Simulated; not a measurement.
A crystal relaxed with r2SCAN+rVV10 in a PAW code has space group R-3m:H (No. 166) and a = 4.226 Å, c = 26.619 Å.

| atom | site | x | y | z |
| --- | --- | --- | --- | --- |
| Xx | 3a | 0.0000 | 0.0000 | 0.0000 |
| Sn | 6c | 0.3333 | 0.6667 | 0.8754 |
| As | 6c | 0.6667 | 0.3333 | 0.7405 |

With r2SCAN the gap is 0.02 eV and direct, at Γ. (This is within a few times the smearing of 0.02 eV, so the filling near the edges can be smeared.) HSE06 gives a direct gap of 0.01 eV at Γ. (With 0.02 eV of smearing so small a gap leaves both edges partly filled, and it could close between the points sampled.) With LDA the valence top at k = (-0.026, -0.011, 0.009) and the conduction bottom at k = (0.138, 0.138, -0.443) reach the same energy, so the least gap is zero; the least direct gap is 0.04 eV. Meshes: r2SCAN 8×8×8, HSE06 4×4×4, LDA 8×8×8.

**Question.** Which element is Xx?
A. Be
B. Mg
C. Ba
D. Sr

**Answer.** D. Xx is Sr: a 5-atom cell of SrSn2As2 started from a crystallographic database. Around Sr lie 6 As at 3.13 Å; around Sn lie 3 As at 2.79 Å; around As lie 3 Sn at 2.79 Å and 3 Sr at 3.13 Å.

Spin-unpolarised throughout; all numbers are computed.

Spin-orbit coupling is left out, which matters wherever the heavy atoms make up the band edges.

Where an edge lies off the special points, it is a point of the mesh or the k point where a search put PBE's edge or least direct gap, reused for the other functionals, whose own edges may lie a little apart.

Coordinates of k points refer to the reciprocal vectors of the primitive cell of the runs.

Cost: 6 timed runs behind this (inputs of 5 atoms) took 7.6 s to 2.4 min of wall time each (median 14 s), on 4 threads of Arm Neoverse V1. Of these: LDA single point, 7.6 s; PBE band structure, 7.8 s; r2SCAN single point, 14 s; r2SCAN+rVV10 relaxation, 51 s; HSE06 single point, 2.4 min. The times give a sense of scale, and aren't a controlled comparison. The hosts were shared, and the program was a development build.
